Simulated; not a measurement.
Input and command of a plane-wave DFT calculation:

```yaml
crystal:
  lattice:
    - [3.1088180182, -1.85e-08, -0.0003389945]
    - [-1.85e-08, 3.1088180182, -0.0003389945]
    - [1.5541589499, 1.5541589499, 2.2598250864]
  atoms:
    - { symbol: Nb, position: [0.5, 0.5, 0.0] }
    - { symbol: C, position: [0.0, 0.0, 0.0] }
basis:
  ecutwfc: 500
kpoints:
  mp_grid: { grid: [11, 11, 15] }
hamiltonian:
  xc: r2scan
scf:
  occupations: { method: gaussian, width: 0.1 }
output:
  forces: true
  stress: true
  eigenvalues: true
```

```bash
dft run input.yaml --threads 4 --pin off --max-ram 10240MiB --backend cpu --events-out ev --progress --plain --runs-dir out
```

Processor: Arm Neoverse V1, 4 threads, on a host shared with other jobs.

Task: Estimate time, memory and problem size.

Result: About 4.6 s on 4 threads of Arm Neoverse V1, on a shared host, peak memory 0.51 GiB. It solves 13 bands at 498 k points (the mesh reduced by symmetry) with about 537 plane waves, in 6 SCF iterations.
